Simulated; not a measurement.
Input and command of a calculation (plane waves; scalar-relativistic PAW potentials unless the input names others):

```yaml
crystal:
  lattice:
    - [6.2270971196, -1.5416465164, 0.0062236436]
    - [6.2270971196, 1.5416465164, 0.0062236436]
    - [-1.3979838443, 0.0, 5.7089373004]
  atoms:
    - { symbol: Ga, position: [0.3414969631, 0.3414969631, 0.6858233311] }
    - { symbol: Ga, position: [0.6585030369, 0.6585030369, 0.3141766689] }
    - { symbol: Ga, position: [0.9100736983, 0.9100736983, 0.2052722564] }
    - { symbol: Ga, position: [0.0899263017, 0.0899263017, 0.7947277436] }
    - { symbol: O, position: [0.5039752977, 0.5039752977, 0.7433114352] }
    - { symbol: O, position: [0.4960247023, 0.4960247023, 0.2566885648] }
    - { symbol: O, position: [0.8263047176, 0.8263047176, 0.4356657513] }
    - { symbol: O, position: [0.1736952824, 0.1736952824, 0.5643342487] }
    - { symbol: O, position: [0.1635091202, 0.1635091202, 0.1092019369] }
    - { symbol: O, position: [0.8364908798, 0.8364908798, 0.8907980631] }
basis:
  ecutwfc: 420
kpoints:
  mp_grid: { grid: [10, 10, 6] }
hamiltonian:
  xc: PBE-sol
scf:
  occupations: { method: gaussian, width: 0.02 }
  max_iter: 100
output:
  forces: true
  eigenvalues: true
  stress: true
```

```bash
dft run input.yaml --threads 4 --pin off --max-ram 8192MiB --backend cpu --events-out ev --progress --plain --runs-dir out
```

Question: What is wrong with this input?

Answer: The program refuses it, because of an unknown functional (hamiltonian.xc: "pbe" → "PBE-sol"; the functional meant is spelt pbesol). With the sound run's settings it is accepted.

Abridged log:
```
Error: YAML parse error: error: line 22 column 7: hamiltonian.xc: unknown variant `PBE-sol`, expected one of `lda`, `lda-pw`, `pw92`, `pbe`, `pbesol`, `rpbe`, `revpbe`, `blyp`, `pbe0`, `revpbe0`, `b3lyp`, `b3lyp5`, `hse06`, `wpbeh`, `hiss`, `lc_wpbe`, `cam_b3lyp`, `hf`, `r2scan`, `r2scanh`, `r2scan0`, `r2scan50`
  --> <input>:22:7
   |
20 |   mp_grid: { grid: [10, 10, 6] }
21 | hamiltonian:
22 |   xc: PBE-sol
   |       ^ hamiltonian.xc: unknown variant `PBE-sol`, expected one of `lda`, `lda-pw`, `pw92`, `pbe`, `pbesol`, `rpbe`, `revpbe`, `blyp`, `pbe0`, `revpbe0`, `b3lyp`, `b3lyp5`, `hse06`, `wpbeh`, `hiss`, `lc_wpbe`, `cam_b3lyp`, `hf`, `r2scan`, `r2scanh`, `r2scan0`, `r2scan50`
23 | scf:
24 |   occupations: { method: gaussian, width: 0.02 }
   |
```